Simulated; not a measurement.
C interstitial in SiC

Theory: DFT PBE, scalar-relativistic, plane waves, PAW. Settings: 420 eV cutoff, 2×2×2 k-mesh, shifted by half a step, Gaussian smearing of 0.01 eV, collinear spin in charge +1, +3 alone.

Host crystal, relaxed:

```
Si C
1.0
     3.09194    0.00000    0.00000
    -1.54597    2.67770    0.00000
     0.00000    0.00000    5.07429
Si C
2 2
Direct
  0.33333 0.66667 0.49958
  0.66667 0.33333 0.99958
  0.33333 0.66667 0.87542
  0.66667 0.33333 0.37542
```

Supercell of 36 atoms, rows in host cell vectors: 1 2 1; -2 -1 1; 1 -1 1. Atoms relax at the host's cell from a start displaced at random by 0.06 Å near the defect, so other minima may exist. The cell is small, so energies carry finite-size errors of tenths of an eV. The host's Kohn–Sham gap is 2.31 eV.

Starting moments were lost in some runs.

Defect: C interstitial, charge +1.

Command:

```bash
dft run input.yaml --threads 4 --pin off --max-ram 10240MiB --backend cpu --events-out ev --progress --plain --runs-dir out
```

The input:

```yaml
crystal:
  lattice:
    - [0.0, 5.3553911397, 5.0742922929]
    - [-4.6379047741, -2.6776955698, 5.0742922929]
    - [4.6379047741, -2.6776955698, 5.0742922929]
  atoms:
    - { symbol: Si, position: [0.3934909898, 0.717166012, 0.3849434467] }
    - { symbol: Si, position: [0.7266610633, 0.7135358209, 0.0517135454] }
    - { symbol: Si, position: [0.392763592, 0.3851853338, 0.7172513392] }
    - { symbol: Si, position: [0.3897808756, 0.0503845054, 0.0516786638] }
    - { symbol: Si, position: [0.7113357116, 0.3979002724, 0.4120328404] }
    - { symbol: Si, position: [0.0614297123, 0.7164708749, 0.7173176156] }
    - { symbol: Si, position: [0.0723233449, 0.3962912509, 0.0261610935] }
    - { symbol: Si, position: [0.7247795204, 0.0484434667, 0.7105025467] }
    - { symbol: Si, position: [0.0741456843, 0.0348357269, 0.4121324521] }
    - { symbol: Si, position: [0.4492370362, 0.7729755797, 0.7741513594] }
    - { symbol: Si, position: [0.7826178012, 0.7781041582, 0.4382804564] }
    - { symbol: Si, position: [0.4501739577, 0.4366934629, 0.1079703583] }
    - { symbol: Si, position: [0.4543309216, 0.1063542666, 0.4382367852] }
    - { symbol: Si, position: [0.7815816129, 0.4408949642, 0.7748318058] }
    - { symbol: Si, position: [0.1128572781, 0.7799074508, 0.1038905171], spin: 0.1 }
    - { symbol: Si, position: [0.1111226454, 0.4349150696, 0.4391074765] }
    - { symbol: Si, position: [0.7790562825, 0.099117149, 0.0711887682], spin: 0.1 }
    - { symbol: Si, position: [0.1175259103, 0.1035388056, 0.7769123637], spin: 0.1 }
    - { symbol: C, position: [0.5195803064, 0.8433183113, 0.5101315144] }
    - { symbol: C, position: [0.8496033857, 0.843579322, 0.1664127272], spin: 0.1 }
    - { symbol: C, position: [0.5180581896, 0.5096265978, 0.8445766705] }
    - { symbol: C, position: [0.5176015877, 0.1734312526, 0.1739543559] }
    - { symbol: C, position: [0.8490059928, 0.5209244582, 0.5165047192] }
    - { symbol: C, position: [0.1873998417, 0.8420287442, 0.8472297934], spin: 0.1 }
    - { symbol: C, position: [0.1837032165, 0.5074735475, 0.1751473028] }
    - { symbol: C, position: [0.8485318444, 0.1741259882, 0.8227624349], spin: 0.1 }
    - { symbol: C, position: [0.1971130297, 0.1727639414, 0.5165053286] }
    - { symbol: C, position: [0.2405011456, 0.5642436175, 0.5635484436] }
    - { symbol: C, position: [0.574965698, 0.5616153284, 0.2346536655] }
    - { symbol: C, position: [0.2450948599, 0.2298525092, 0.8977764682], spin: 0.1 }
    - { symbol: C, position: [0.2390740983, 0.8939469464, 0.2405602311], spin: 0.1 }
    - { symbol: C, position: [0.567013465, 0.2311858391, 0.5704353854] }
    - { symbol: C, position: [0.9073552272, 0.5705817194, 0.8926454979] }
    - { symbol: C, position: [0.9054692937, 0.2205979084, 0.3235578222], spin: 0.1 }
    - { symbol: C, position: [0.5736206668, 0.8973616005, 0.9001492435] }
    - { symbol: C, position: [0.9074713753, 0.8906393832, 0.5705596705] }
    - { symbol: C, position: [-0.089521415, 0.2380530417, 0.1404298464], spin: 0.1 }
  host:
    lattice:
      - [3.0919365161, 0.0, 0.0]
      - [-1.545968258, 2.6776955698, 0.0]
      - [0.0, 0.0, 5.0742922929]
    atoms:
      - { symbol: Si, position: [0.3333333333, 0.6666666667, 0.4995817072] }
      - { symbol: Si, position: [0.6666666667, 0.3333333333, 0.9995817072] }
      - { symbol: C, position: [0.3333333333, 0.6666666667, 0.8754182928] }
      - { symbol: C, position: [0.6666666667, 0.3333333333, 0.3754182928] }
total_charge: 1
basis:
  ecutwfc: 420
  xc_grid: 2
kpoints:
  mp_grid: { grid: [2, 2, 2], shift: [0.5, 0.5, 0.5] }
hamiltonian:
  xc: pbe
scf:
  occupations: { method: gaussian, width: 0.01 }
output:
  forces: true
  stress: false
  eigenvalues: true
  populations: true
  charged_corrections:
    defect_position: [0.05555556, 0.05555556, 0.05555556]
    epsilon: [[10.2148, 0.0, 0.0], [0.0, 10.2148, 0.0], [0.0, 0.0, 11.3838]]
  write_density: true
  write_potential: true
  elf: true
  volumetric_format: npy
magnetization:
  spin_polarized: true
relax:
  adjacent_minimum: "off"
  f_tol: 0.025
  max_steps: 45
```

From the output:

```
Warning: RAYON_NUM_THREADS=4 ignored (pool sized by the plan → 4); use --threads N
Crystal: 37 atoms, lattice volume = 378.103 Å³
Basis set: ecut = 420 eV, 7409 PW (Γ), exchange–correlation on 100×100×100 points (8 copies of the dense FFT grid, shifted against one another)
Bands: 111, of which v1, the nominal top of the filled ones, is band 74 counted from 1 (73 counted from 0)
Symmetry: 1 space group operations
Space group: P1 (ITA 1), of the structure as read, at distance tolerance 7.2e-5 Å
k-points: 4 of 8 (time reversal used)
relax step   1: F+E_penalty+E_count = -16223.73847370 eV  Δ(F+E_penalty+E_count) = +0.000e0 eV  max|allowed force component| = 1.942e0 eV/Å  Δτ_max = 0.0000 Å
relax step   2: F+E_penalty+E_count = -16224.02047487 eV  Δ(F+E_penalty+E_count) = -2.820e-1 eV  max|allowed force component| = 8.284e-1 eV/Å  Δτ_max = 0.0373 Å
relax step   3: F+E_penalty+E_count = -16224.10604724 eV  Δ(F+E_penalty+E_count) = -8.557e-2 eV  max|allowed force component| = 2.922e-1 eV/Å  Δτ_max = 0.0603 Å
relax step   4: F+E_penalty+E_count = -16224.11351088 eV  Δ(F+E_penalty+E_count) = -7.464e-3 eV  max|allowed force component| = 1.446e-1 eV/Å  Δτ_max = 0.0393 Å
relax step   5: F+E_penalty+E_count = -16224.11417087 eV  Δ(F+E_penalty+E_count) = -6.600e-4 eV  max|allowed force component| = 2.085e-2 eV/Å  Δτ_max = 0.0047 Å
relax step   6: F+E_penalty+E_count = -16224.11417093 eV  Δ(F+E_penalty+E_count) = -6.169e-8 eV  max|allowed force component| = 2.117e-2 eV/Å  Δτ_max = 0.0000 Å
SCF converged after 4 iterations
Free energy (F): -16224.114171 eV
E sigma→0 (E₀):  -16224.114171 eV
Fermi energy:    10.881579 eV
```

The relaxation gained 0.38 eV in 6 steps. The run took 100 s on 4 threads of Arm Neoverse V2, with other jobs on the host, peak memory 1.1 GiB.